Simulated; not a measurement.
The system is SiO2 (Cristobalite).

```
CELL_PARAMETERS angstrom
4.98200 0.00000 0.00000
0.00000 4.98200 0.00000
0.00000 0.00000 6.96300
ATOMIC_POSITIONS crystal
Si 0.79897 0.20103 0.75000
Si 0.70103 0.70103 0.50000
Si 0.20103 0.79897 0.25000
Si 0.29897 0.29897 0.00000
O 0.10347 0.23989 0.82187
O 0.26011 0.60347 0.07187
O 0.89653 0.76011 0.32187
O 0.73989 0.39653 0.57187
O 0.60347 0.26011 0.92813
O 0.76011 0.89653 0.67813
O 0.39653 0.73989 0.42813
O 0.23989 0.10347 0.17813
```

* Program: an electronic-structure code
* Task: relaxation of cell and atoms
* Functional: RPBE
* Potentials or basis: built-in PAW
* Cutoff: 420 eV (not typed: the program's choice for these potentials)
* k mesh: 5 × 5 × 3
* Occupations: fermi-dirac, width 0.05 eV
* Spin: no spin polarisation

At the start: volume 14.40 Å³/atom.

Question: Where does the relaxation end?

Answer: It ends after 10 steps and the volume is 15.78 Å³/atom (+9.5 %); space group P4_12_12 (No. 92, to 0.05 Å).

Step by step:
| step | energy change (eV) | largest force (eV/Å) | volume (Å³) |
| --- | --- | --- | --- |
| 1 | 0.0000 | 0.5452 | 172.82 |
| 2 | -0.1728 | 0.2653 | 178.00 |
| 3 | -0.2260 | 0.0216 | 183.64 |
| 4 | -0.2251 | 0.0054 | 184.23 |
| 5 | -0.2234 | 0.0105 | 184.95 |
| 6 | -0.2750 | 0.0103 | 184.95 |
| 7 | -0.2730 | 0.0044 | 187.68 |
| 8 | -0.2702 | 0.0141 | 188.78 |
| 9 | -0.2688 | 0.0019 | 189.31 |
| 10 | -0.2819 | 0.0018 | 189.31 |

Final structure:
```xyz
12
Lattice="5.1352 0.0000 0.0000 0.0000 5.1352 0.0000 0.0000 0.0000 7.1787" Properties=species:S:1:pos:R:3 pbc="T T T"
Si    4.0597    1.0755    5.3840
Si    3.6431    3.6431    3.5894
Si    1.0755    4.0597    1.7947
Si    1.4921    1.4921    0.0000
O     0.4471    1.2443    5.9495
O     1.3233    3.0147    0.5655
O     4.6881    3.8909    2.3602
O     3.8119    2.1205    4.1548
O     3.0147    1.3233    6.6132
O     3.8909    4.6881    4.8186
O     2.1205    3.8119    3.0239
O     1.2443    0.4471    1.2292
```

Caveat: the plane-wave basis is chosen anew once the cell has moved, so the energies of steps on either side of that aren't comparable; the pressure holds a Pulay correction of +0.4 GPa for the finite cutoff; the PAW data sets come from PBE, with cores solved anew for the run's functional, which leaves a small shift of forces and pressure.

Run time: the RPBE cell relaxation behind this (12 atoms in its input) needed 28 s of wall time on 4 threads of Arm Neoverse V2, with a peak memory of 0.5 GiB. The command was `dft run input.yaml --threads 4 --pin off --max-ram 11264MiB --backend cpu --events-out ev --progress --plain --runs-dir out`. The host was shared, so the time is rough. The program was a development build.
